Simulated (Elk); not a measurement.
# Cu3Pt (Pm-3m) in Elk: equation of state, part 2 of 2

Elk 11.2.3 (patched build). The steps go on from the part before.

## (7) Equation of state, PBEsol, 13.28 Å³/atom (volume scaled by 1.04)

File elk.in:

```
tasks
  0

xctype
  22

rgkmax
  10.0

gmaxvr
  20.0

lmaxapw
  10

lmaxo
  8

nrmtscf
  1.5

nxlo
  2

lorbcnd
  .true.

nempty
  8

epspot
  1e-06

epsengy
  1e-05

maxscl
  120

stype
  3

swidth
  0.001837466

tforce
  .true.

sppath
  './'

avec
  7.10314297508 0.00000000000 0.00000000000
  0.00000000000 7.10314297508 0.00000000000
  0.00000000000 0.00000000000 7.10314297508

atoms
  2
  'Pt.in'
  1
  0.0000000000 0.0000000000 0.0000000000   0.000 0.000 0.000
  'Cu.in'
  3
  0.5000000000 0.5000000000 0.0000000000   0.000 0.000 0.000
  0.5000000000 0.0000000000 0.5000000000   0.000 0.000 0.000
  0.0000000000 0.5000000000 0.5000000000   0.000 0.000 0.000

ngridk
  7 7 7
```

File Pt.in:

```
 'Pt'                                       : spsymb
 'platinum'                                 : spname
  -78.0000                                  : spzn
   355605.4401                              : spmass
  0.226455E-06    2.5000    42.0382    700    : rminsp, rmt, rmaxsp, nrmt
  22                                        : nstsp
   1   0   1   2.00000  T                   : nsp, lsp, ksp, occsp, spcore
   2   0   1   2.00000  T
   2   1   1   2.00000  T
   2   1   2   4.00000  T
   3   0   1   2.00000  T
   3   1   1   2.00000  T
   3   1   2   4.00000  T
   3   2   2   4.00000  T
   3   2   3   6.00000  T
   4   0   1   2.00000  T
   4   1   1   2.00000  T
   4   1   2   4.00000  T
   4   2   2   4.00000  T
   4   2   3   6.00000  T
   4   3   3   6.00000  F
   4   3   4   8.00000  F
   5   0   1   2.00000  T
   5   1   1   2.00000  F
   5   1   2   4.00000  F
   5   2   2   4.00000  F
   5   2   3   5.00000  F
   6   0   1   1.00000  F
   1                                        : apword
    0.1500   0  F                           : apwe0, apwdm, apwve
   0                                        : nlx
   7                                        : nlorb
   0   2                                    : lorbl, lorbord
    0.1500   0  F                           : lorbe0, lorbdm, lorbve
    0.1500   1  F
   1   2                                    : lorbl, lorbord
    0.1500   0  F                           : lorbe0, lorbdm, lorbve
    0.1500   1  F
   2   2                                    : lorbl, lorbord
    0.1500   0  F                           : lorbe0, lorbdm, lorbve
    0.1500   1  F
   3   2                                    : lorbl, lorbord
    0.1500   0  F                           : lorbe0, lorbdm, lorbve
    0.1500   1  F
   3   2                                    : lorbl, lorbord
    0.1500   0  F                           : lorbe0, lorbdm, lorbve
   -2.5235   0  T
   1   2                                    : lorbl, lorbord
    0.1500   0  F                           : lorbe0, lorbdm, lorbve
   -1.9151   0  T
   2   2                                    : lorbl, lorbord
    0.1500   0  F                           : lorbe0, lorbdm, lorbve
   -0.2143   0  T
```

File Cu.in:

```
 'Cu'                                       : spsymb
 'copper'                                   : spname
  -29.0000                                  : spzn
   115837.2717                              : spmass
  0.371391E-06    2.1400    42.9740    500    : rminsp, rmt, rmaxsp, nrmt
  10                                        : nstsp
   1   0   1   2.00000  T                   : nsp, lsp, ksp, occsp, spcore
   2   0   1   2.00000  T
   2   1   1   2.00000  T
   2   1   2   4.00000  T
   3   0   1   2.00000  T
   3   1   1   2.00000  F
   3   1   2   4.00000  F
   3   2   2   4.00000  F
   3   2   3   6.00000  F
   4   0   1   1.00000  F
   1                                        : apword
    0.1500   0  F                           : apwe0, apwdm, apwve
   0                                        : nlx
   5                                        : nlorb
   0   2                                    : lorbl, lorbord
    0.1500   0  F                           : lorbe0, lorbdm, lorbve
    0.1500   1  F
   1   2                                    : lorbl, lorbord
    0.1500   0  F                           : lorbe0, lorbdm, lorbve
    0.1500   1  F
   2   2                                    : lorbl, lorbord
    0.1500   0  F                           : lorbe0, lorbdm, lorbve
    0.1500   1  F
   1   2                                    : lorbl, lorbord
    0.1500   0  F                           : lorbe0, lorbdm, lorbve
   -2.6152   0  T
   2   2                                    : lorbl, lorbord
    0.1500   0  F                           : lorbe0, lorbdm, lorbve
   -0.1918   0  T
```

Launch:

```bash
OMP_NUM_THREADS=4 elk
```

Run time: 85 s. Hardware: 4 threads of Arm Neoverse V1, shared host; peak memory 0.46 GiB.

Results (log left out):

```
Free energy                          : -636819.2456 eV
Band gap on the k mesh               : none (metal or under the smearing width)
Density of states at the Fermi level : 2.39 states/eV per cell
```

Caveat: some core charge leaks from the spheres.

## (8) Equation of state, PBEsol, 13.53 Å³/atom (volume scaled by 1.06)

elk.in, as its differences from that of step 7:

```diff
@@ -52,5 +52,5 @@
 avec
-  7.10314297508 0.00000000000 0.00000000000
-  0.00000000000 7.10314297508 0.00000000000
-  0.00000000000 0.00000000000 7.10314297508
+  7.14838714378 0.00000000000 0.00000000000
+  0.00000000000 7.14838714378 0.00000000000
+  0.00000000000 0.00000000000 7.14838714378
```

Pt.in is that of step 7.

Cu.in is that of step 7.

Potentials or basis: APW+lo converged.

Launch:

```bash
OMP_NUM_THREADS=4 elk
```

INFO.OUT:

```text
┌─────────────────────────┐
│ Elk code version 11.2.3 │
└─────────────────────────┘

All units are atomic (Hartree, Bohr, etc.)

┌─────────────────────────────────────────────────┐
│ Ground-state run starting from atomic densities │
└─────────────────────────────────────────────────┘

Lattice vectors :
   7.148387144       0.000000000       0.000000000
   0.000000000       7.148387144       0.000000000
   0.000000000       0.000000000       7.148387144

Reciprocal lattice vectors :
  0.8789654478       0.000000000       0.000000000
   0.000000000      0.8789654478       0.000000000
   0.000000000       0.000000000      0.8789654478

Unit cell volume      :    365.2785711
Brillouin zone volume :   0.6790713529

Muffin-tin inner radius fraction :   0.1000000000E-01

Nuclei treated as point charges

Species : 1 (Pt)
 parameters loaded from : Pt.in
 name : platinum
 nuclear charge    :   -78.00000000
 electronic charge :    78.00000000
 atomic mass :    355605.4401
 muffin-tin radius :    2.500000000
 number of radial points in muffin-tin :   1049
 inner part over the whole radius :   0.9896323679E-02
 number on inner part of muffin-tin    :    758
 approximate nuclear radius :   0.1029052813E-03
 number of mesh points to nuclear radius :    412
 atomic positions (lattice), magnetic fields (Cartesian) :
  1 :   0.00000000  0.00000000  0.00000000    0.00000000  0.00000000  0.00000000

Species : 2 (Cu)
 parameters loaded from : Cu.in
 name : copper
 nuclear charge    :   -29.00000000
 electronic charge :    29.00000000
 atomic mass :    115837.2717
 muffin-tin radius :    2.140000000
 number of radial points in muffin-tin :    749
 inner part over the whole radius :   0.9928791186E-02
 number on inner part of muffin-tin    :    533
 approximate nuclear radius :   0.7406004541E-04
 number of mesh points to nuclear radius :    268
 atomic positions (lattice), magnetic fields (Cartesian) :
  1 :   0.50000000  0.50000000  0.00000000    0.00000000  0.00000000  0.00000000
  2 :   0.50000000  0.00000000  0.50000000    0.00000000  0.00000000  0.00000000
  3 :   0.00000000  0.50000000  0.50000000    0.00000000  0.00000000  0.00000000

Total number of atoms per unit cell :    4
Total muffin-tin volume :    188.6046018
 ratio of muffin-tin to unit cell volume :   0.5163308684

Spin treatment :
 spin-unpolarised

Number of Bravais lattice symmetries :   48
Number of crystal symmetries         :   48
Crystal has inversion symmetry
Real symmetric eigensolver will be used

k-point grid :      7     7     7
k-point offset :    0.000000000       0.000000000       0.000000000
k-point set is reduced with full crystal symmetry group
Total number of k-points :       20

Muffin-tin radius times maximum |G+k| :    10.00000000
 using average radius
Maximum |G+k| for APW functions       :    4.484304933
Maximum (1/2)|G+k|²                   :    10.05449536
Maximum |G| for potential and density :    20.00000000
Constant for pseudocharge density :   13
 order of it for each species :   20  20
 order of it for pair densities of each species (exact exchange by exxq0 0: 22) :   20  18
Radial integration step length :    1

G-vector grid sizes :     48    48    48
Number of G-vectors :    49317

Maximum angular momentum used for
[... 56 lines left out ...]
 electron entropic           :    -0.11844308984760E-02
 total energy                :     -23403.091295134
[... 10 lines left out ...]
 core                        :    84.00000000
 valence                     :    81.00000000
 interstitial                :    6.829520226
 muffin-tins (core leakage)
  species : 1 (Pt)
   atom 1                    :    76.74181528     (  0.8212587707E-03)
  species : 2 (Cu)
   atom 1                    :    27.14288816     (  0.7479292010E-03)
   atom 2                    :    27.14288816     (  0.7479292010E-03)
   atom 3                    :    27.14288816     (  0.7479292010E-03)
 total in muffin-tins        :    158.1704798
 total calculated charge     :    164.9969108
 total charge                :    165.0000000
 error                       :   0.3089210531E-02

┌─────────────────┐
│ Loop number : 2 │
└─────────────────┘

Energies :
 Fermi                       :     0.20085559258783
 sum of occupied eigenvalues :     -14178.495479996
 electron kinetic            :      26115.946604365
 core electron kinetic       :      24768.339853607
 Coulomb                     :     -48970.346582437
 Coulomb potential           :     -39603.289608426
 nuclear-nuclear             :     -2466.7106419154
 electron-nuclear            :     -53462.659784494
 Madelung                    :     -29168.701778225
 xc potential                :     -691.15247593547
 exchange                    :     -538.13013156726
 correlation                 :     -10.127514641308
 electron entropic           :    -0.11204334799092E-02
 total energy                :     -23402.658744714
[... 10 lines left out ...]
 core                        :    84.00000000
 valence                     :    81.00000000
 interstitial                :    6.775924422
 muffin-tins (core leakage)
  species : 1 (Pt)
   atom 1                    :    76.69926279     (  0.8204327833E-03)
  species : 2 (Cu)
   atom 1                    :    27.17493760     (  0.7440592766E-03)
   atom 2                    :    27.17493760     (  0.7440592766E-03)
   atom 3                    :    27.17493760     (  0.7440592766E-03)
 total in muffin-tins        :    158.2240756
 total calculated charge     :    164.9969230
 total charge                :    165.0000000
 error                       :   0.3077010202E-02

RMS change in Kohn-Sham potential (target) :   0.3432935605     (  0.1000000000E-05)
Absolute change in total energy (target)   :   0.4325504196     (  0.1000000000E-04)

[... 16 loops left out; their totals and residuals stand in TOTENERGY.OUT and RMSDVS.OUT ...]

┌──────────────────┐
│ Loop number : 19 │
└──────────────────┘

Energies :
 Fermi                       :     0.30850848471723
 sum of occupied eigenvalues :     -14164.652500018
 electron kinetic            :      26146.837475917
 core electron kinetic       :      24768.835937519
 Coulomb                     :     -48998.639338853
 Coulomb potential           :     -39587.118094880
 nuclear-nuclear             :     -2466.7106419154
 electron-nuclear            :     -53535.344036667
 Madelung                    :     -29205.080291414
 xc potential                :     -724.37188105417
 exchange                    :     -540.72574150516
 correlation                 :     -10.144259635349
 electron entropic           :    -0.65993042768309E-03
 total energy                :     -23402.672524008
[... 10 lines left out ...]
 core                        :    84.00000000
 valence                     :    81.00000000
 interstitial                :    5.639983858
 muffin-tins (core leakage)
  species : 1 (Pt)
   atom 1                    :    76.48886940     (  0.7490045695E-03)
  species : 2 (Cu)
   atom 1                    :    27.62371558     (  0.6761072188E-03)
   atom 2                    :    27.62371558     (  0.6761072188E-03)
   atom 3                    :    27.62371558     (  0.6761072188E-03)
 total in muffin-tins        :    159.3600161
 total calculated charge     :    164.9971905
 total charge                :    165.0000000
 error                       :   0.2809515020E-02

RMS change in Kohn-Sham potential (target) :   0.1267448596E-07 (  0.1000000000E-05)
Absolute change in total energy (target)   :   0.8784158126E-05 (  0.1000000000E-04)

Convergence targets achieved

┌──────────────────┐
│ Loop number : 20 │
└──────────────────┘

Energies :
 Fermi                       :     0.30850848582606
 sum of occupied eigenvalues :     -14164.652499785
 electron kinetic            :      26146.837475798
 core electron kinetic       :      24768.835937390
 Coulomb                     :     -48998.639338986
 Coulomb potential           :     -39587.118094732
 nuclear-nuclear             :     -2466.7106419154
 electron-nuclear            :     -53535.344037065
 Madelung                    :     -29205.080291620
 xc potential                :     -724.37188085090
 exchange                    :     -540.72574149394
 correlation                 :     -10.144259635565
 electron entropic           :    -0.65993039689118E-03
 total energy                :     -23402.672524248
[... 10 lines left out ...]
 core                        :    84.00000000
 valence                     :    81.00000000
 interstitial                :    5.639983876
 muffin-tins (core leakage)
  species : 1 (Pt)
   atom 1                    :    76.48886941     (  0.7490045709E-03)
  species : 2 (Cu)
   atom 1                    :    27.62371557     (  0.6761072176E-03)
   atom 2                    :    27.62371557     (  0.6761072176E-03)
   atom 3                    :    27.62371557     (  0.6761072176E-03)
 total in muffin-tins        :    159.3600161
 total calculated charge     :    164.9971905
 total charge                :    165.0000000
 error                       :   0.2809515017E-02

┌──────────────────────────────┐
│ Self-consistent loop stopped │
└──────────────────────────────┘

Warning : core states of species 1 leak from the muffin-tin :   0.7490045709E-03

Warning : core states of species 2 leak from the muffin-tin :   0.6761072176E-03

Wrote STATE.OUT

Warning : forces can be off the total's slope at a low rgkmax or by a GGA

Forces :
 species :    1 (Pt)
  atom :    1
   Hellmann-Feynman          :     0.00000000    0.00000000    0.00000000
   IBS                       :    -0.00000000   -0.00000000    0.00000000
   total force               :     0.00000000   -0.00000000    0.00000000
   total magnitude           :     0.00000000
 species :    2 (Cu)
  atom :    1
   Hellmann-Feynman          :    -0.00000000    0.00000000    0.00000000
   IBS                       :     0.00000000   -0.00000000    0.00000000
   total force               :    -0.00000000    0.00000000    0.00000000
   total magnitude           :     0.00000000
  atom :    2
   Hellmann-Feynman          :     0.00000000    0.00000000    0.00000000
   IBS                       :    -0.00000000   -0.00000000    0.00000000
   total force               :     0.00000000   -0.00000000    0.00000000
   total magnitude           :     0.00000000
  atom :    3
   Hellmann-Feynman          :    -0.00000000   -0.00000000    0.00000000
   IBS                       :     0.00000000    0.00000000    0.00000000
   total force               :    -0.00000000   -0.00000000    0.00000000
   total magnitude           :     0.00000000
```

It took 84 s on 4 threads of Arm Neoverse V1, shared host; peak memory 0.47 GiB.

Results:

* Free energy: -636819.1612 eV
* Band gap on the k mesh: none (metal or under the smearing width)
* Density of states at the Fermi level: 2.38 states/eV per cell

Caveat: some core charge leaks from the spheres.

## (9) Equation of state, PBEsol

Potentials or basis: APW+lo converged.

No new run: the results of the series are fitted here.

What came out:

```
Equilibrium volume                      : 12.34 Å³/atom
Bulk modulus                            : 197 GPa
Pressure derivative of the bulk modulus : 5.1
```

Energy against volume, from the lowest point:
```
volume (Å³/atom)  energy (meV/atom)
          12.000               5.66
          12.256               0.00
          12.511               1.11
          12.766               8.21
          13.022              20.60
          13.277              37.58
          13.532              58.68
```

The run has no spin-orbit coupling, so splittings on Pt are missing.
